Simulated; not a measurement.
Set up this calculation, as the native input.

```
Task                : relaxation of cell and atoms
Functional          : PBE
Dispersion          : D4
Potentials or basis : built-in PAW
Cutoff              : 420 eV (not typed: the program's choice for these potentials)
k mesh              : 9 × 9 × 5
Occupations         : fermi-dirac, width 0.05 eV
Spin                : no spin polarisation
```

TiSe2:

```
Se Ti
1.0
     3.53600    0.00000    0.00000
    -1.76800    3.06227    0.00000
     0.00000    0.00000    6.00400
Se Ti
2 1
Cartesian
  1.7680 1.0208 4.4718
  0.0000 2.0415 1.5322
  0.0000 0.0000 0.0000
```

These files were run (other wordings do the same):

input.yaml

```yaml
crystal:
  lattice:
    - [3.536, 0.0, 0.0]
    - [-1.768, 3.0622658278, 0.0]
    - [0.0, 0.0, 6.004]
  atoms:
    - { symbol: Se, position: [0.6666666667, 0.3333333333, 0.7448] }
    - { symbol: Se, position: [0.3333333333, 0.6666666667, 0.2552] }
    - { symbol: Ti, position: [0.0, 0.0, 0.0] }
hamiltonian:
  xc: pbe
  pseudopotentials: { kind: paw }
  dispersion: d4
kpoints:
  mp_grid: { grid: [9, 9, 5] }
scf:
  occupations: { method: fermi_dirac, width: 0.05 }
output:
  forces: true
  stress: true
relax:
  f_tol: 0.01
  max_steps: 40
  cell: { stress_tol: 0.05 }
```

Potentials or basis: built-in PAW.

Run with:

```sh
$ dft run input.yaml --threads 2 --pin off --max-ram 5632MiB --backend cpu --events-out ev --progress --plain --runs-dir out
```

Results of the run:

```
Relaxed volume                         : 21.02 Å³/atom
Relaxed cell                           : a = 3.502 Å, b = 3.502 Å, c = 5.939 Å, α = 90.00°, β = 90.00°, γ = 120.00°
Space group after relaxing (to 0.05 Å) : P-3m1 (No. 164)
Energy gained by relaxing              : 2.7 meV/atom
Ionic steps                            : 5
Pressure after relaxing                : 0.0 GPa
```

Caveat: the plane-wave basis is chosen anew once the cell has moved, so the energies of steps on either side of that aren't comparable.

It took 30 s on 2 threads of Intel(R) Xeon(R) Processor @ 2.50GHz (Skylake/Cascade Lake) (shared host), peak memory 0.44 GiB.
